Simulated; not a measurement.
# MnO2 (Pmmn): a series of runs, part 2 of 2

### 4 Single point, PBEsol, collinear spin, ferromagnetic start

Input file input.yaml:

```yaml
crystal:
  lattice:
    - [2.904158, 0.0, 0.0]
    - [0.0, 3.84481, 0.0]
    - [0.0, 0.0, 6.164264]
  atoms:
    - { symbol: Mn, position: [0.5, 0.5, 0.3433015], spin: 5.0 }
    - { symbol: Mn, position: [0.0, 0.0, 0.6566985], spin: 5.0 }
    - { symbol: O, position: [0.5, 0.0, 0.8375675] }
    - { symbol: O, position: [0.0, 0.5, 0.1624325] }
    - { symbol: O, position: [0.5, 0.0, 0.4217995] }
    - { symbol: O, position: [0.0, 0.5, 0.5782005] }
hamiltonian:
  xc: pbesol
  pseudopotentials: { kind: paw }
magnetization:
  spin_polarized: true
  initial_magnetization: 10.0
  spin_locking: { lock_magnetization: hard }
kpoints:
  mp_grid: { grid: [8, 6, 4] }
scf:
  occupations: { method: fermi_dirac, width: 0.05 }
  lower_state_search: "off"
output:
  forces: true
  stress: true
  eigenvalues: true
```

Potentials or basis: built-in PAW.

Launch:

```sh
> dft run input.yaml --threads 2 --pin off --max-ram 5632MiB --backend cpu --events-out ev --progress --plain --runs-dir out
```

The log of the run:

```text
Warning: output.stress: scf.convergence.dr2_threshold = 1e-7 eV (the SCF's general default) is looser than the 6e-10 eV advised for a printed stress (1e-10 eV for each atom of the cell: 6). What an SCF threshold leaves in a stress goes as its square root, and in the free energy as the threshold itself, and one threshold admits the most on a small cell: of the crystals measured, under no hybrid functional and no lock of the moments, on runs that ended without the residual-converged pass, on stresses that held no estimate of that error, the worst erred by over 100 MPa in a component at 1e-7 eV an atom and by under 5 at 1e-10. Set scf.convergence.dr2_threshold to 6e-10 eV or tighter. The threshold is an SCF's pass mark: one that does not reach it within its budget of iterations ends unconverged, or closes short of it on a stop that the run arms, and scf.convergence.dr2_threshold's page says what that costs each kind of run
Warning: RAYON_NUM_THREADS=2 ignored (pool sized by the plan → 2); use --threads N
Engine: dft, aarch64-unknown-linux-gnu
Pseudopotentials: kind: paw
Pseudopotential: Mn, paw, valence charge 15, recommended cutoff 420 eV (normal), Mn.paw
Pseudopotential: O, paw, valence charge 6, recommended cutoff 420 eV (normal), O.paw
Functional definition: PBEsol
  exchange = pbesol_x
  correlation = pbesol_c
Crystal: 6 atoms, lattice volume = 68.830 Å³
Basis set: ecut = 420 eV, 1337 PW (Γ), exchange–correlation on 40×54×90 points (8 copies of the dense FFT grid, shifted against one another)
Bands: 39, of which v1, the nominal top of the filled ones, is band 27 counted from 1 (26 counted from 0)
Symmetry: 8 space group operations
Space group: Pmmn (ITA 59), of the structure as read, at distance tolerance 4.1e-5 Å
Magnetic group: BNS 59.405 (UNI 503), of the structure as read, at distance tolerance 4.1e-5 Å
k-points: 60 of 192
Non-local potential: Mn, projectors of the file, l = 0: 3, l = 1: 2, l = 2: 3, l = 3: 1
Non-local potential: O, projectors of the file, l = 0: 2, l = 1: 2, l = 2: 1
PAW form: soft (Blöchl's): semilocal exchange-correlation on the pseudo side does not see the compensation charge
PAW frozen core: Mn, regenerated for the run's functional, and the local potential with it (the file was generated under x = pbe(κ = 0.804, μ = 0.2195149727645171), c = pbe(β = 0.06672455060314922))
PAW frozen core: O, regenerated for the run's functional, and the local potential with it (the file was generated under x = pbe(κ = 0.804, μ = 0.2195149727645171), c = pbe(β = 0.06672455060314922))
PAW one-centre angular grid: Mn, 590 points (default); XC on 64 Gauss nodes
PAW one-centre angular grid: O, 110 points (default); XC on 64 Gauss nodes
Initial density: superposition of atomic densities (chi_scale 0.1, normalization cell, long waves kept (reshape's long-wave potential 0.46 eV rms))
Starting moments: Σ|m| = 10 μB on 2 of 6 sites
Initial wavefunctions: pseudopotential atomic-orbital guess
Functional: x = pbesol(κ = 0.804, μ = 0.12345679012345678), c = pbesol(β = 0.046)
SCF iter   1: F=—  HF=-9981.238439 eV  |F-HF|=—  |Δ(HF+E_count)|=         —  Δρ=2.59e-1 (↑6.62e-2 ↓2.59e-1)  dr2=8.60e1  dr2_m=6.93e0  M=10.000 μB ∫|m|=10.000 μB  β_m=0.30  ethr=3.10e-3  ⟨swp⟩=6.2  Hψ=18641  notcnv=0
preconditioner: auto → Kerker (q_TF=auto, 2.620 Å⁻¹)  [metal: Δε(μ)=0.009 eV  Ē_g=14.827 eV  σ=0.050 eV  W_gap=0.04  n_scr=20 (ndim 8)  ℏωp=27.6 eV  f_vac=0.088  D(μ)=6.55/eV (n_scr^D=86)]
spin=Collinear: Kerker preconditioning applied to the charge; magnetization (m = ρ↑ − ρ↓) channel mixes plain (no charge-response kernel on spin).
SCF iter   2: F=—  HF=-9973.885719 eV  |F-HF|=—  |Δ(HF+E_count)|=    7.35e0  Δρ=7.60e-2 (↑7.60e-2 ↓5.25e-2)  dr2=2.80e0  dr2_m=1.98e0  M=10.000 μB ∫|m|=10.000 μB  β_m=0.31  ethr=3.10e-3  ⟨swp⟩=3.2  Hψ=11523  notcnv=0  defer=349
SCF iter   3: F=—  HF=-9974.125033 eV  |F-HF|=—  |Δ(HF+E_count)|=   2.39e-1  Δρ=4.87e-2 (↑4.87e-2 ↓4.68e-2)  dr2=2.46e0  dr2_m=1.16e0  M=10.000 μB ∫|m|=10.000 μB  β_m=0.60  ethr=3.10e-3  ⟨swp⟩=2.4  Hψ=6677  notcnv=0  defer=349
SCF iter   4: F=—  HF=-9974.514290 eV  |F-HF|=—  |Δ(HF+E_count)|=   3.89e-1  Δρ=3.54e-2 (↑1.81e-2 ↓3.54e-2)  dr2=1.87e0  dr2_m=7.95e-2  M=10.000 μB ∫|m|=10.000 μB  β_m=0.49  ethr=3.10e-3  ⟨swp⟩=3.1  Hψ=9327  notcnv=0  defer=351
[... 15 lines left out ...]
SCF iter  17: F=-9974.146625 eV  HF=-9974.146625 eV  |F-HF|=1.32e-8  |Δ(HF+E_count)|=   3.15e-7  Δρ=2.31e-6 (↑1.86e-6 ↓2.31e-6)  dr2=1.38e-8  dr2_m=2.94e-10  M=10.000 μB ∫|m|=10.001 μB  ethr=9.00e-11  ⟨swp⟩=2.8  Hψ=16321  notcnv=0
SCF 1 converged in 17 iterations: F = -9974.146625 eV  dr2 = 1.38e-8
SCF converged after 17 iterations
Stability checked in part: among states of this total moment the steps that led to this state did not find it unstable. No probe was made; neither looks for a lower state of another moment (fixed_total_moment; see scf.lower_state_search)
an eigenvalue changed by more than its tolerance at an iteration that met the thresholds in force, so the SCF went on 2 times, its first undamped step at iteration 15: the last check found none over its tolerance
Magnetization: 10.0000 μB (32.0000 up, 22.0000 down)
Absolute magnetization: 10.0008 μB (∫|ρ↑−ρ↓|, with the PAW one-centre terms)
Spin contamination: 0.0409 ħ² per cell (⟨S²⟩ above its minimum at these occupations)
Per-site moments (μB) at R_I (Å): [(3.0747733747441575, 0.7551780635326026), (3.0747733747441592, 0.7551780635326026), (0.6833019581522214, 0.7551780635326026), (0.683301958152221, 0.7551780635326026), (0.4150904502627872, 0.8177268280132386), (0.4150904502627875, 0.8177268280132386)]
Free energy (F): -9974.146625 eV
Harris-Foulkes:  -9974.146625 eV  (|F-HF|=1.32e-8)
Internal energy: -9974.097408 eV  (E = F + TS)
E sigma→0 (E₀):  -9974.122016 eV
Entropy (-TS):   -0.049217 eV (-8.203 meV/atom)
Fermi energy:    7.558985 (↑ 9.515138, ↓ 5.602831) eV
--- Per-component energies (eV) ---
  E_band       = -714.938177
  E_kinetic    = 1294.337808
  E_local      = -7363.574260  (includes V_loc(G=0)·N_el)
  E_nonlocal   = 692.777998
  E_hartree    = 3026.962297
  E_xc         = -511.330359
  E_vxc        = -656.370751  (∫ρ·V_xc dr)
  E_paw        = -3150.643853  (= ΣΔE_a)
  E_vpaw       = -736.049879  (= ΣTr[D̂ρ^β])
  E_aug_tail   = 0.009531  (compensation charges beyond the density's cutoff)
  E_ewald      = -3963.117022
  E_core_change = 0.480452  (= ΣΔE_core)
  E_smearing   = -0.049217  (= −TS)
  E_closure    = 0.000000  (closes the sum)
  Σ components = -9974.146625   (vs F -9974.146625, Δ=0.00e0)
--- Forces (eV/Å), atoms counted from 1 ---
  atom   1  Mn    -0.00000000    -0.00000000     1.39973638
  atom   2  Mn     0.00000000     0.00000000    -1.39973638
  atom   3  O     -0.00000000     0.00000000     1.91493968
  atom   4  O      0.00000000    -0.00000000    -1.91493968
  atom   5  O      0.00000000    -0.00000000    -0.90332966
  atom   6  O     -0.00000000     0.00000000     0.90332966
  max |Σ_I F_I| component: 0.00e0 eV/Å
--- Stress (GPa, compression-positive) ---
       30.095269      -0.000000      -0.000000
       -0.000000       8.283482      -0.000000
       -0.000000      -0.000000      11.978563
  P = ⅓ Tr σ = 16.7858 GPa (167.858 kbar)
--- Band table (eV; the first three rows and the last of 120) ---
  k-point 0 ↑: bands = ["-72.8023", "-72.7957", "-41.7109", "-41.6764", "-41.6751", "-41.6611", "-41.6555", "-41.6248", "-12.5509", "-11.0797", "-10.8807", "-10.6747", "0.7269", "1.1817", "1.2728", "1.8324", "2.2709", "3.1028", "3.4901", "3.5482", "3.8701", "4.5673", "4.6615", "5.4160", "5.8877", "6.2911", "6.7793", "6.9571", "7.5183", "7.9859", "8.3359", "8.7289", "9.9667", "10.2769", "13.1842", "16.6996", "17.6459", "19.5255", "20.9592"]
  k-point 1 ↑: bands = ["-72.8023", "-72.7957", "-41.7109", "-41.6765", "-41.6751", "-41.6611", "-41.6554", "-41.6248", "-12.5270", "-11.2147", "-10.7713", "-10.6752", "0.7271", "1.0906", "1.4878", "1.8531", "2.2299", "3.0732", "3.5246", "3.5538", "3.9087", "4.3320", "4.6617", "5.4019", "5.8882", "6.2906", "6.7913", "6.9554", "7.4936", "8.0059", "8.2937", "8.7708", "9.9105", "10.3235", "13.6336", "15.9334", "18.2017", "19.6627", "21.0228"]
  k-point 2 ↑: bands = ["-72.8023", "-72.7958", "-41.7108", "-41.6765", "-41.6751", "-41.6611", "-41.6554", "-41.6248", "-12.5014", "-11.3072", "-10.6950", "-10.6868", "0.7275", "1.0766", "1.6280", "1.8782", "2.1852", "3.0474", "3.5552", "3.6600", "3.9478", "3.9982", "4.6616", "5.3877", "5.8888", "6.2900", "6.8145", "6.9373", "7.4707", "8.0241", "8.2716", "8.7992", "9.8649", "10.3595", "14.6418", "14.7786", "18.7532", "19.5763", "20.8852"]
  k-point 59 ↓: bands = ["-68.7751", "-68.7751", "-37.9689", "-37.9689", "-37.7791", "-37.7791", "-37.5939", "-37.5939", "-10.1450", "-10.1450", "-9.4554", "-9.4554", "1.1547", "1.1547", "3.3548", "3.3548", "3.8077", "3.8077", "3.8870", "3.8870", "5.1960", "5.1960", "5.9792", "5.9792", "9.8496", "9.8496", "10.4017", "10.4017", "10.9561", "10.9561", "12.0039", "12.0039", "12.4359", "12.4359", "19.3176", "19.3176", "20.5635", "20.5635", "20.8436"]
```

Wall time 22 s (2 threads of Arm Neoverse V1, shared host); peak memory 0.48 GiB.

What came out:

```yaml
Free_energy: -9974.1466 eV
Pressure: 16.8 GPa
Largest_force: 1.915 eV/Å
Net_moment: 10.00 μB per cell
Absolute_moment: 10.00 μB per cell
Site_moments: Mn +3.07; O +0.68, +0.42 μB
```

Forces on the atoms (eV/Å):
```
Mn   0.000  0.000  1.400
Mn   0.000  0.000 -1.400
O    0.000  0.000  1.915
O    0.000  0.000 -1.915
O    0.000  0.000 -0.903
O    0.000  0.000  0.903
```

Stress tensor (GPa, compression positive):
```
30.10  0.00  0.00
 0.00  8.28  0.00
 0.00  0.00 11.98
```

Caveat: the pressure holds a Pulay correction of +0.8 GPa for the finite cutoff; the total moment is fixed, so each spin has its own Fermi level; only a ferromagnetic start was run, and an antiferromagnetic order may lie lower in energy; the PAW data sets come from PBE, with cores solved anew for the run's functional, which leaves a small shift of forces and pressure; forces of over 1 eV/Å show positions far from the minimum, so gaps and moduli don't describe the material at rest; the thresholds are loose for stress.

### 5 Single point, PBEsol, collinear spin, ferromagnetic start

Edit input.yaml of step 4 so:

```diff
@@ -6,4 +6,4 @@
   atoms:
-    - { symbol: Mn, position: [0.5, 0.5, 0.3433015], spin: 5.0 }
-    - { symbol: Mn, position: [0.0, 0.0, 0.6566985], spin: 5.0 }
+    - { symbol: Mn, position: [0.5, 0.5, 0.3433015], spin: 6.0 }
+    - { symbol: Mn, position: [0.0, 0.0, 0.6566985], spin: 6.0 }
     - { symbol: O, position: [0.5, 0.0, 0.8375675] }
@@ -17,3 +17,3 @@
   spin_polarized: true
-  initial_magnetization: 10.0
+  initial_magnetization: 12.0
   spin_locking: { lock_magnetization: hard }
```

Launch:

```sh
> dft run input.yaml --threads 2 --pin off --max-ram 5632MiB --backend cpu --events-out ev --progress --plain --runs-dir out
```

Run time: 18 s. Hardware: 2 threads of Arm Neoverse V1, shared host; peak memory 0.49 GiB.

The run converged. Its results:

```yaml
Free_energy: -9969.7907 eV
Pressure: 35.3 GPa
Largest_force: 3.315 eV/Å
Net_moment: 12.00 μB per cell
Absolute_moment: 12.00 μB per cell
Site_moments: Mn +3.40; O +0.90, +0.70 μB
```

Forces on the atoms (eV/Å):
```
Mn   0.000  0.000  1.414
Mn   0.000  0.000 -1.414
O    0.000  0.000  3.315
O    0.000  0.000 -3.315
O    0.000  0.000 -1.036
O    0.000  0.000  1.036
```

Stress tensor (GPa, compression positive):
```
57.04  0.00  0.00
 0.00 23.64  0.00
 0.00  0.00 25.30
```

Caveat: the pressure on the cell as given is tens of GPa; the pressure holds a Pulay correction of +0.8 GPa for the finite cutoff; the total moment is fixed, so each spin has its own Fermi level; only a ferromagnetic start was run, and an antiferromagnetic order may lie lower in energy; the PAW data sets come from PBE, with cores solved anew for the run's functional, which leaves a small shift of forces and pressure; forces of over 1 eV/Å show positions far from the minimum, so gaps and moduli don't describe the material at rest; the thresholds are loose for stress.

### 6 Summary

| fixed moment (μB) | pressure (GPa) | moment (μB) | largest force (eV/Å) |
| --- | --- | --- | --- |
| 6.0 | -13.4 | 6.00 | 1.18 |
| 8.0 | -0.3 | 8.00 | 0.84 |
| 10.0 | 16.8 | 10.00 | 1.91 |
| 12.0 | 35.3 | 12.00 | 3.31 |

Alike in all rows: task single point; level PBEsol; potentials or basis built-in PAW; spin collinear, ferromagnetic start; cell as given; k mesh 8 × 6 × 4; cutoff (eV) 420; smearing fermi-dirac 0.05 eV.

Caveats: the total moment is fixed, so each spin has its own Fermi level; only a ferromagnetic start was run, and an antiferromagnetic order may lie lower in energy; the PAW data sets come from PBE, with cores solved anew for the run's functional, which leaves a small shift of forces and pressure; the thresholds are loose for stress; forces of over 1 eV/Å show positions far from the minimum, so gaps and moduli don't describe the material at rest (some runs); the pressure on the cell as given is tens of GPa (some runs).

Total energies depend on the potentials used, so only differences within one code and one set of settings carry meaning.
